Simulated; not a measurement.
# MgTl: distorted cells

The calculation used DFT PBE, scalar-relativistic, plane waves, PAW.

Cutoff 420 eV; k points 10×10×10 on the computed 2-atom cell (Γ-centred); Gaussian smearing, width 0.10 eV; no spin polarisation.

Reference cell:

```
CELL_PARAMETERS angstrom
3.63500 0.00000 0.00000
0.00000 3.63500 0.00000
0.00000 0.00000 3.63500
ATOMIC_POSITIONS crystal
Mg 0.00000 0.00000 0.00000
Tl 0.50000 0.50000 0.50000
```

Each variant moves atoms of this cell by the vectors given, if any (Å), and then applies a symmetric strain (tensor components, Cartesian axes). The reference cell isn't relaxed at this level. Energies are per atom at zero smearing, counted from the lowest variant. Pressure is positive in compression.

1. strain (xx yy zz yz xz xy, %) -3.65 -2.69 -3.48 0.30 -2.00 -1.81; moves: Mg1 (0.235, 0.053, 0.065); Tl2 (-0.235, -0.053, -0.065)
2. no strain; moves: Mg1 (-0.125, 0.280, -0.216)
3. strain (xx yy zz yz xz xy, %) 1.98 4.98 1.98 0.00 0.00 0.00; moves: Mg1 (0.000, -0.060, 0.000); Tl2 (0.000, 0.060, 0.000)
4. strain (xx yy zz yz xz xy, %) -2.38 -2.38 -2.38 0.00 0.00 0.00
5. no strain; moves: Tl2 (0.000, 0.090, 0.000)
6. strain (xx yy zz yz xz xy, %) 2.11 2.11 -3.89 0.00 0.00 0.00; moves: Mg1 (0.000, 0.000, 0.060); Tl2 (0.000, 0.000, -0.060)
7. strain (xx yy zz yz xz xy, %) -3.06 -4.36 -2.66 0.00 0.00 0.00; moves: Mg1 (0.150, 0.000, 0.000); Tl2 (-0.150, 0.000, 0.000)

```csv
variant,ΔE (meV/atom),P (GPa),largest force (eV/Å),space group
1,231.5,10.42,1.59,P1
2,66.4,3.09,0.82,P1
3,1.0,-1.15,0.17,P4mm
4,30.9,5.18,0.00,Pm-3m
5,0.0,1.76,0.16,P4mm
6,6.4,1.80,0.19,P4mm
7,111.8,8.17,0.75,Pmm2
```

Spin–orbit coupling is left out, which can shift energies with elements as heavy as these.

Cost: 7 timed runs behind this (PBE single point; inputs of 2 atoms) took 1.3 to 20 s of wall time each (median 6.3 s), on one thread (processor not recorded). Launch command: `dft run input.yaml --threads 1 --pin off --max-ram 1331MiB --backend cpu --events-out ev --progress --plain --runs-dir out`. The program was a development build.
